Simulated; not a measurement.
# CoH (Fm-3m): field of 200 T on the spins

These are results of DFT, PBE, all-electron LAPW, scalar-relativistic, not measurements.

Command: `dft run input.yaml --threads 1 --pin off --max-ram 3072MiB --backend cpu --events-out ev --progress --plain --runs-dir out`

```yaml
crystal:
  lattice:
    - [0.0, 1.84296171, 1.84296171]
    - [1.84296171, 0.0, 1.84296171]
    - [1.84296171, 1.84296171, 0.0]
  atoms:
    - { symbol: Co, position: [0.0, 0.0, 0.0], spin: 1.2 }
    - { symbol: H, position: [0.5, 0.5, 0.5] }
magnetization:
  spin_polarized: true
  magnetic_field: 200
kpoints:
  mp_grid: { grid: [15, 15, 15] }
scf:
  occupations: { method: fermi_dirac, width: 0.05 }
  convergence: { dr2_threshold: 1.0e-10 }
  lower_state_search: "off"
hamiltonian:
  xc: pbe
  pseudopotentials: { kind: all_electron, lapw: { basis_error: 0.001 } }
output:
  forces: true
  stress: true
  eigenvalues: false
```

Log:

```
settings of this run that can trade accuracy for cost: output.eigenvalues: false. Do not mix this run's numbers with those of runs without the same settings; the input reference describes each key
LAPW: plane waves up to 9.188 Å⁻¹, error target 1.0e-3 eV per atom; small_component_spin mean_spin; H in spheres of 0.621 Å, 1 of its electrons in bands, Dirac shells []; Co in spheres of 1.222 Å, 17 of its electrons in bands, Dirac shells [] (how accurate: hamiltonian.pseudopotentials.lapw.basis_error, Limitations)
Engine: dft
Pseudopotentials: kind: all_electron
Pseudopotential: Co, LAPW, valence charge 17, lapw/all_electron/scalar/gaussian/Co, Koelling and Harmon's equation, gaussian nucleus
Pseudopotential: H, LAPW, valence charge 1, lapw/all_electron/scalar/gaussian/H, Koelling and Harmon's equation, gaussian nucleus
Functional definition: PBE
  parameter kappa = 0.804
  parameter beta = 0.06672455060314922
  exchange = pbe_x(kappa = kappa, mu = beta*pi^2/3)
  correlation = pbe_c(beta = beta)
Crystal: 2 atoms, lattice volume = 12.519 Å³
Basis set: ecut = 321.6364766862137 eV, 169 PW (Γ), exchange–correlation at level 2
Bands: 14, of which v1, the nominal top of the filled ones, is band 9 counted from 1 (8 counted from 0)
Symmetry: 48 space group operations
Space group: Fm-3m (ITA 225), of the structure as read, at distance tolerance 2.3e-5 Å
Magnetic group: BNS 225.116 (UNI 1618), of the structure as read, at distance tolerance 2.3e-5 Å
k-points: 120 of 3375
Non-local potential: Co, projectors of the file, none
Non-local potential: H, projectors of the file, none
Initial density: superposition of atomic densities (chi_scale 0.1, normalization cell)
Starting moments: Σ|m| = 1.2 μB on 1 of 2 sites
Magnetic field: 200 T along the axis of the moments, on the spin alone (11.5768 meV per μB along it)
Initial wavefunctions: plane waves of lowest kinetic energy (no species holds an atomic orbital)
Functional: x = pbe(κ = 0.804, μ = 0.2195149727645171), c = pbe(β = 0.06672455060314922)
iter 1 solved again at ethr=2.89e-4 eV; its pass at ethr=1.00e-1 eV (dr2=5.21e-2 eV) is discarded
SCF iter   1: F=—  HF=-37933.401276 eV  |F-HF|=—  |Δ(HF+E_count)|=         —  Δρ=1.38e-2 (↑1.01e-2 ↓1.38e-2)  dr2=5.21e-2  dr2_m=2.58e-3  M=1.143 μB ∫|m|=1.201 μB  β_m=1.00  ethr=2.89e-4  ⟨swp⟩=2.9  Hψ=24656  notcnv=0
preconditioner: auto → none  [metal: Δε(μ)=0.006 eV  Ē_g=13.719 eV  σ=0.050 eV  W_gap=0.03  n_scr=0 (ndim 8)  ℏωp=33.2 eV  f_vac=0.000  D(μ)=1.19/eV (n_scr^D=14)]
SCF iter   2: F=—  HF=-37933.410864 eV  |F-HF|=—  |Δ(HF+E_count)|=   9.59e-3  Δρ=6.95e-3 (↑6.35e-3 ↓6.95e-3)  dr2=1.65e-2  dr2_m=4.82e-4  M=1.160 μB ∫|m|=1.264 μB  β_m=1.00  ethr=2.89e-4  ⟨swp⟩=2.0  Hψ=9779  notcnv=0
SCF iter   3: F=—  HF=-37933.407069 eV  |F-HF|=—  |Δ(HF+E_count)|=   3.79e-3  Δρ=3.36e-3 (↑2.60e-3 ↓3.36e-3)  dr2=3.06e-3  dr2_m=2.11e-4  M=1.181 μB ∫|m|=1.300 μB  β_m=1.00  ethr=9.18e-5  ⟨swp⟩=2.3  Hψ=9695  notcnv=0
iter 4 solved again at ethr=6.80e-8 eV; its pass at ethr=1.70e-5 eV (dr2=1.22e-5 eV) is discarded
[...]
the basis was enlarged: its passes take 323.8 KiB over the memory plan, 2 of 2 planned eigensolver slots
[...]
SCF iter   6: F=—  HF=-37933.406594 eV  |F-HF|=—  |Δ(HF+E_count)|=   1.60e-5  Δρ=3.41e-4 (↑2.75e-4 ↓3.41e-4)  dr2=1.31e-6  dr2_m=1.02e-5  M=1.196 μB ∫|m|=1.325 μB  β_m=0.46  ethr=2.21e-8  ⟨swp⟩=2.0  Hψ=8738  notcnv=0
SCF iter   7: F=—  HF=-37933.406672 eV  |F-HF|=—  |Δ(HF+E_count)|=   7.82e-5  Δρ=3.27e-4 (↑1.51e-4 ↓3.27e-4)  dr2=1.06e-5  dr2_m=3.67e-6  M=1.201 μB ∫|m|=1.330 μB  β_m=0.45  ethr=7.26e-9  ⟨swp⟩=3.0  Hψ=9798  notcnv=0
SCF iter   8: F=—  HF=-37933.406637 eV  |F-HF|=—  |Δ(HF+E_count)|=   3.46e-5  Δρ=6.39e-5 (↑6.39e-5 ↓4.40e-5)  dr2=5.55e-7  dr2_m=9.67e-8  M=1.202 μB ∫|m|=1.333 μB  β_m=0.69  ethr=7.26e-9  ⟨swp⟩=3.0  Hψ=10006  notcnv=0
SCF iter   9: F=—  HF=-37933.406637 eV  |F-HF|=—  |Δ(HF+E_count)|=   9.37e-8  Δρ=1.74e-5 (↑1.74e-5 ↓1.42e-5)  dr2=1.72e-8  dr2_m=1.56e-8  M=1.203 μB ∫|m|=1.333 μB  β_m=0.85  ethr=3.08e-9  ⟨swp⟩=2.9  Hψ=8951  notcnv=0
SCF iter  10: F=—  HF=-37933.406638 eV  |F-HF|=—  |Δ(HF+E_count)|=   1.34e-7  Δρ=2.46e-6 (↑1.71e-6 ↓2.46e-6)  dr2=1.20e-10  dr2_m=4.04e-10  M=1.203 μB ∫|m|=1.333 μB  β_m=0.92  ethr=9.56e-11  ⟨swp⟩=3.0  Hψ=9226  notcnv=0
SCF iter  11: F=—  HF=-37933.406638 eV  |F-HF|=—  |Δ(HF+E_count)|=   1.79e-8  Δρ=6.50e-7 (↑4.30e-7 ↓6.50e-7)  dr2=1.84e-11  dr2_m=2.48e-11  M=1.203 μB ∫|m|=1.333 μB  β_m=0.96  ethr=1.00e-12  ⟨swp⟩=3.0  Hψ=9958  notcnv=0
SCF iter  12: F=-37933.406638 eV  HF=-37933.406638 eV  |F-HF|=1.46e-11  |Δ(HF+E_count)|=   1.27e-9  Δρ=1.35e-7 (↑8.97e-8 ↓1.35e-7)  dr2=4.11e-12  dr2_m=2.78e-13  M=1.203 μB ∫|m|=1.333 μB  ethr=1.00e-12  ⟨swp⟩=2.8  Hψ=9030  notcnv=0
SCF 1 converged in 12 iterations: F = -37933.406638 eV  dr2 = 4.11e-12
SCF converged after 12 iterations
Magnetization: 1.2028 μB (9.6014 up, 8.3986 down)
Absolute magnetization: 1.3333 μB (∫|ρ↑−ρ↓|)
Spin contamination: 0.0151 ħ² per cell (⟨S²⟩ above its minimum at these occupations)
Per-site moments (μB) at R_I (Å): [(1.2580714791131182, 1.2220996337684817), (-0.010252579202153667, 0.6208620487692487)]
Free energy (F): -37933.406638 eV
Harris-Foulkes:  -37933.406638 eV  (|F-HF|=1.46e-11)
Internal energy: -37933.396510 eV  (E = F + TS)
E sigma→0 (E₀):  -37933.401574 eV
Entropy (-TS):   -0.010127 eV (-5.064 meV/atom)
Fermi energy:    18.141983 eV
--- Per-component energies (eV) ---
  E_band       = -247.319508
  E_kinetic    = 38497.172813
  E_xc         = -1635.681629
  E_zeeman     = -0.013925  (= −μ_B·B·M)
  E_electrostatic = -74794.873770  (all electrons and nuclei)
  E_smearing   = -0.010127  (= −TS)
  E_closure    = 0.000000  (closes the sum)
  E_atoms      = -37921.777509  (free atoms, spherical and without spin; not in F)
  Σ components = -37933.406638   (vs F -37933.406638, Δ=0.00e0)
  Basis errors (estimates in eV, not in F): energy 3.1e-4 per atom: plane waves 2.7e-4 (1.5e-4 summed), levels above the bands 2.1e-131, relativity 1.4e-8, radial functions 4.7e-5, core shells 2.4e-9; eigenvalues (radial functions only) 5.6e-6; not estimated: angular momenta, meshes, grids; target (lapw.basis_error) 1.0e-3; muffin-tin radii H 0.621 Å, Co 1.222 Å
--- Forces (eV/Å), atoms counted from 1 ---
  atom   1  Co    -0.00000000     0.00000000    -0.00000000
  atom   2  H      0.00000000    -0.00000000     0.00000000
  max |Σ_I F_I| component: 1.56e-31 eV/Å
--- Stress (GPa, compression-positive) ---
        3.029562       0.000000      -0.000000
        0.000000       3.029562       0.000000
       -0.000000       0.000000       3.029562
  P = ⅓ Tr σ = 3.0296 GPa (30.296 kbar)
settings of this run that can trade accuracy for cost: output.eigenvalues: false. Do not mix this run's numbers with those of runs without the same settings; the input reference describes each key
```

Site moments (μB): Co1 1.26, H2 -0.01. Cell moment 1.20 μB.

The magnetic group in the log treats spin as a scalar label, without spin–orbit coupling.

The runs typed with the search for lower states off end where their start leads. The magnetic state is the one that this cell and start allow. It needn't be the compound's measured order, which may need a larger cell or be absent.

It took 23 s on 1 thread of Arm Neoverse V2 (shared host), peak memory 0.39 GiB.
